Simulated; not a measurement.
SmSi2Ir2, 5 atoms in the cell. It takes space group I4/mmm (No. 139, tetragonal). Conventional cell: a = 4.063 Å, b = 4.063 Å, c = 10.016 Å, α = 90.00°, β = 90.00°, γ = 90.00°. Around Ir (site symmetry -4m2) lie 4 Si at 2.39 Å. Sm (site symmetry 4/mmm) is surrounded by 8 Si at 3.13 Å and 8 Ir at 3.22 Å. Around Si (site symmetry 4mm) lie 4 Ir at 2.39 Å and 1 Si at 2.50 Å. 

```yaml
Program: an electronic-structure code
Task: single point
Functional: PBEsol
Potentials_or_basis: built-in PAW
Cutoff: "420 eV (not typed: the program's choice for these potentials)"
k_mesh: 7 × 7 × 7
Occupations: fermi-dirac, width 0.05 eV
Spin: non-collinear spin, random start
Starting_moments: "[[0.389, -0.168, -0.453], [-0.09, -0.147, -0.47], [0.67, 3.286, 2.217], [0.0, -0.0, -0.0], [0.0, 0.0, -0.0]] μB"
```

Potentials or basis: built-in PAW.

The run is started by

```bash
$ dft run input.yaml --threads 2 --pin off --max-ram 5632MiB --backend cpu --events-out ev --progress --plain --runs-dir out
```

Hardware: 2 threads of Arm Neoverse V2, on a shared host.

**Question.** How long does it take, and how much memory?

**Answer.** It took 3.2 min on 2 threads of Arm Neoverse V2, with other jobs on the host, peak memory 0.88 GiB. Counts: scf iterations 25, plane waves 1645, k points 58, bands 70.
